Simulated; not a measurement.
CdIn2Te4 (I-4) from a database structure at its r2SCAN geometry, run in a PAW code at 2 levels of theory. Calculated for a static, non-magnetic cell.

The PBE+SOC input:
```yaml
crystal:
  lattice:
    - [-3.1787566836, 3.1787566836, 6.289108843]
    - [3.1787566836, -3.1787566836, 6.289108843]
    - [3.1787566836, 3.1787566836, -6.289108843]
  atoms:
    - { symbol: Cd, position: [0.0, 0.0, 0.0] }
    - { symbol: In, position: [0.5, 0.5, 0.0] }
    - { symbol: In, position: [0.25, 0.75, 0.5] }
    - { symbol: Te, position: [0.4091260423, 0.9042639973, 0.0410596115] }
    - { symbol: Te, position: [0.0957360027, 0.1367956142, 0.504862045] }
    - { symbol: Te, position: [0.6319335692, 0.5908739577, 0.495137955] }
    - { symbol: Te, position: [0.8632043858, 0.3680664308, 0.9589403885] }
kpoints:
  mp_grid: { grid: [6, 6, 6] }
  band_path:
    path:
      - [0.0, 0.0, 0.0]
      - [0.0, 0.0, 0.5]
      - [0.25, 0.25, 0.25]
      - [0.0, 0.5, 0.0]
      - [0.5, 0.5, -0.5]
      - [0.3138669769, 0.6861330231, -0.3138669769]
      - [-0.3138669769, 0.3138669769, 0.3138669769]
      - [-0.1277339537, 0.1277339537, 0.5]
      - [0.5, 0.5, -0.1277339537]
    npoints: 1
hamiltonian:
  xc: pbe
scf:
  occupations: { method: fermi_dirac, width: 0.02 }
  n_extra_bands: 10
magnetization:
  noncollinear: true
  spin_orbit: true
output:
  forces: true
  stress: true
  eigenvalues: true
```

Main results, then, where recorded, the levels near the gap in eV from the Fermi energy (columns number the bands from 0), one row a point of the path (Γ, X, P, N, M, S, S₀, R, G):
```
Crystal: 7 atoms, lattice volume = 254.193 Å³
Symmetry: 4 space group operations + 4 with time reversal
Magnetic group: BNS 82.40 (UNI 700)
```
```
Basis set: ecut = 420 eV, 4933 PW (Γ)
k-points: 36 of 216 (time reversal used)
SCF 1 converged in 9 iterations: F = -47390.038979 eV  dr2 = 1.95e-8
Free energy (F): -47390.038979 eV
Fermi energy:    7.136694 eV
--- Forces (eV/Å), atoms counted from 1 ---
  atom   1  Cd      0.00000      0.00000      0.00000
  atom   2  In      0.00000      0.00000      0.00000
  atom   3  In      0.00000      0.00000      0.00000
  atom   4  Te      0.15530      0.07807      0.08703
  atom   5  Te      0.07807    -0.15530    -0.08703
  atom   6  Te    -0.07807      0.15530    -0.08703
  atom   7  Te    -0.15530    -0.07807      0.08703
--- Stress (GPa, compression-positive) ---
        1.216872       0.000000       0.000000
        0.000000       1.216872       0.000000
        0.000000       0.000000       1.198397
  P = ⅓ Tr σ = 1.2107 GPa (12.107 kbar)
```

The PBE+SOC gap is direct at Γ: 0.66 eV.

Q: In the first input these blocks are replaced (the band path and keys that only write files left aside):
```yaml
hamiltonian:
  xc: r2scan
scf:
  occupations: { method: fixed }
  n_extra_bands: 5
```
(magnetization left out)
What comes out?

A:
```
Basis set: ecut = 500 eV, 6491 PW (Γ)
k-points: 36 of 216 (time reversal used)
SCF 1 converged in 7 iterations: F = -47474.695920 eV  dr2 = 7.99e-8
Free energy (F): -47474.695920 eV
Fermi energy:    6.292825 eV
--- Forces (eV/Å), atoms counted from 1 ---
  atom   1  Cd      0.00000      0.00000      0.00000
  atom   2  In      0.00000      0.00000      0.00000
  atom   3  In      0.00000      0.00000      0.00000
  atom   4  Te    -0.00147    -0.00184      0.00366
  atom   5  Te    -0.00184      0.00147    -0.00366
  atom   6  Te      0.00184    -0.00147    -0.00366
  atom   7  Te      0.00147      0.00184      0.00366
--- Stress (GPa, compression-positive) ---
        0.032069       0.000000       0.000000
        0.000000       0.032069       0.000000
        0.000000       0.000000       0.028878
  P = ⅓ Tr σ = 0.0310 GPa (0.310 kbar)
```
```tsv
band_52	band_53	band_54	band_55	band_56	band_57
-0.094	0.000	0.000	1.354	2.141	2.730
-0.626	-0.534	-0.463	1.685	1.776	3.271
-0.846	-0.618	-0.570	1.979	2.201	2.828
-1.224	-0.948	-0.496	2.650	2.916	3.692
-1.247	-0.857	-0.857	1.844	1.865	2.651
-1.264	-0.735	-0.527	2.267	2.804	3.222
-1.264	-0.735	-0.527	2.267	2.804	3.222
-0.773	-0.655	-0.561	1.924	2.062	3.489
-0.773	-0.655	-0.561	1.924	2.062	3.489
```
r2SCAN gives a direct gap of 1.35 eV at Γ. The mean stress is close to zero (0.03 GPa).

Totals of different functionals, or with and without spin-orbit coupling, can't be compared.

Only the levels marked +SOC include spin-orbit coupling.

Cost: 5 timed runs behind this (inputs of 7 atoms) needed 61 s to 4.4 min of wall time each (median 75 s), on 2 threads of AMD EPYC 7R13 (Zen 3), plus one NVIDIA H100 GPU for one of the runs. For example: PBE band structure, 63 s on 2 threads; r2SCAN single point, 75 s on 2 threads; PBE relaxation, 2 min on 2 threads; r2SCAN relaxation, 4.4 min on 2 threads. Launch command of the longest: `dft run input.yaml --threads 2 --pin off --max-ram 29491MiB --backend cpu --events-out ev --progress --plain --runs-dir out`. The times give a sense of scale, and aren't a controlled comparison. The hosts were shared, and the program was a development build.
